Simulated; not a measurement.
# NaHg2: straining the crystal, biaxial strain in the a-b plane

The task here is to estimate one member of a computed series from the others.

Method: DFT PBEsol, scalar-relativistic, plane waves, PAW.

2 further runs of the same task are left out: 2 set aside as unsound or not needed.

**The system as given**

Symmetry: P6/mmm, No. 191, hexagonal system. Conventional cell: a = 5.052 Å, b = 5.052 Å, c = 3.157 Å, α = 90.00°, β = 90.00°, γ = 120.00°. Na (site symmetry 6/mmm) is surrounded by 2 Na at 3.16 Å and 12 Hg at 3.32 Å. Hg (site symmetry -6m2) is surrounded by 5 Hg at 2.92 to 3.16 Å and 6 Na at 3.32 Å.

As a file:

```cif
data_structure
_symmetry_space_group_name_H-M 'P 1'
_symmetry_Int_Tables_number 1
_cell_length_a 5.0522
_cell_length_b 5.0522
_cell_length_c 3.1567
_cell_angle_alpha 90.000
_cell_angle_beta 90.000
_cell_angle_gamma 120.000
_cell_volume 69.78
loop_
_atom_site_label
_atom_site_type_symbol
_atom_site_fract_x
_atom_site_fract_y
_atom_site_fract_z
_atom_site_occupancy
Na1 Na 0.00000 0.00000 0.00000 1
Hg1 Hg 0.33333 0.66667 0.50000 1
Hg2 Hg 0.66667 0.33333 0.50000 1
```

This cell was relaxed beforehand with the same method: volume 23.26 Å³/atom, gap on the mesh none (metal).

The unstrained cell was computed beforehand with the same settings: E(σ→0) = -28812.6902 eV for 3 atoms, gap none (metal).

The first run:

Input file input.yaml:

```yaml
crystal:
  lattice:
    - [4.9764520842, 0.0, 0.0]
    - [-2.4882260421, 4.3097339256, 0.0]
    - [0.0, 0.0, 3.1851467083]
  atoms:
    - { symbol: Na, position: [0.0, 0.0, 0.0] }
    - { symbol: Hg, position: [0.3333333333, 0.6666666667, 0.5] }
    - { symbol: Hg, position: [0.6666666667, 0.3333333333, 0.5] }
basis:
  ecutwfc: 420
kpoints:
  mp_grid: { grid: [12, 12, 16] }
hamiltonian:
  xc: pbesol
scf:
  occupations: { method: gaussian, width: 0.1 }
output:
  forces: true
  stress: true
  eigenvalues: true
relax:
  adjacent_minimum: "off"
  f_tol: 0.008
  max_steps: 40
  cell: { stress_tol: 0.015, fix: [a, b, gamma] }
```

Started as:

```sh
$ dft run input.yaml --threads 1 --pin off --max-ram 2560MiB --backend cpu --events-out ev --progress --plain --runs-dir out
```

Steps of the session up to this table: The cell strained by -1.5 %; At +1.5 %; The cell strained by -3.0 %; Strain +3.0 %; At -4.5 %; Strain +4.5 %.

One table of the session follows, with a row left open; its other results are not shown here.

It belongs to the step «Energy and stress against strain (a metal throughout)». Lengths are those of the vectors of the cell that was run; stresses in GPa:

| strain (%) | ΔE (meV/atom) | a (Å) | b (Å) | c (Å) |
| --- | --- | --- | --- | --- |
| -4.5 | 26.5 | 4.825 | 4.825 | 3.323 |
| -3.0 | 10.3 | 4.901 | 4.901 | 3.263 |
| -1.5 | 2.3 | 4.976 | 4.976 | 3.218 |
| +0.0 | 0.0 | 5.052 | 5.052 | 3.157 |
| +1.5 | ? | ? | ? | ? |
| +3.0 | 10.6 | 5.204 | 5.204 | 3.111 |
| +4.5 | 22.6 | 5.280 | 5.280 | 3.094 |

Q: Estimate the row for strain (%) = +1.5 from the others.

Worked estimate for «ΔE (meV/atom)». A straight line through the neighbours (0.0, 0.0) and (3.0, 10.6) gives 0.0 + (10.6 − 0.0) × (1.5 − 0.0) / (3.0 − 0.0) = 5.3; a parabola fitted to 4 rows on both sides gives 2.9.

The run gave: ΔE (meV/atom): 2.6; a (Å): 5.128; b (Å): 5.128; c (Å): 3.128. In «ΔE (meV/atom)» the line misses by +2.7 and the parabola by +0.3.

ΔE is over the unstrained cell. Stress in GPa, positive in compression, on the Cartesian axes of the input. 

Wall-clock times with 3 atoms in the input: PBEsol single point, 17 s; PBEsol cell relaxation (7 runs), 32 to 84 s each. They ran on one thread of Arm Neoverse V1 or Intel Xeon Platinum 8259CL (Skylake/Cascade Lake). Each time covers all that its run computed. The hosts were shared, so the times are rough. The program was a development build.
